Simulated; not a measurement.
The system is YbB6.

```
Yb B
1.0
     4.14440    0.00000    0.00000
     0.00000    4.14440    0.00000
     0.00000    0.00000    4.06151
Yb B
1 6
Direct
  0.00000 0.00000 0.00000
  0.50000 0.50000 0.79300
  0.50000 0.50000 0.20700
  0.50000 0.79300 0.50000
  0.79300 0.50000 0.50000
  0.50000 0.20700 0.50000
  0.20700 0.50000 0.50000
```

The cell isn't the ideal one: strained by -2 %.

- Program: an electronic-structure code
- Task: relaxation of the atoms
- Functional: PBE
- Potentials or basis: built-in PAW
- Cutoff: 420 eV (not typed: the program's choice for these potentials)
- k mesh: 5 × 5 × 5
- Occupations: fermi-dirac, width 0.05 eV
- Spin: collinear spin, ferromagnetic start
- Starting moments: [1.0, 0.0, 0.0, 0.0, 0.0, 0.0, 0.0] μB

At the start: volume 9.97 Å³/atom.

**Question.** Where does the relaxation end?

**Answer.** Over 5 steps the energy falls by 20.8 meV/atom; space group P4/mmm (No. 123, to 0.05 Å); moment 0.00 μB per cell.

The path:
| step | energy change (eV) | largest force (eV/Å) |
| --- | --- | --- |
| 1 | 0.0000 | 1.9616 |
| 2 | -0.1025 | 1.0234 |
| 3 | -0.1457 | 0.0114 |
| 4 | -0.1457 | 0.0127 |
| 5 | -0.1457 | 0.0000 |

Final structure:
```
Yb B
1.0
     4.14440    0.00000    0.00000
     0.00000    4.14440    0.00000
     0.00000    0.00000    4.06151
Yb B
1 6
Direct
  0.00000 0.00000 0.00000
  0.50000 0.50000 0.79972
  0.50000 0.50000 0.20028
  0.50000 0.79947 0.50000
  0.79947 0.50000 0.50000
  0.50000 0.20053 0.50000
  0.20053 0.50000 0.50000
```

Caveat: without U or exact exchange the f levels are misplaced, which can shift volumes; the starting moments weren't kept; the thresholds are loose for stress.

Timing: the PBE relaxation behind this (7 atoms in its input) took 9.4 s (wall time) on 4 threads of Arm Neoverse V2, with a peak memory of 0.42 GiB. The command was `dft run input.yaml --threads 4 --pin off --max-ram 11264MiB --backend cpu --events-out ev --progress --plain --runs-dir out`. The host was shared, and the program was a development build.
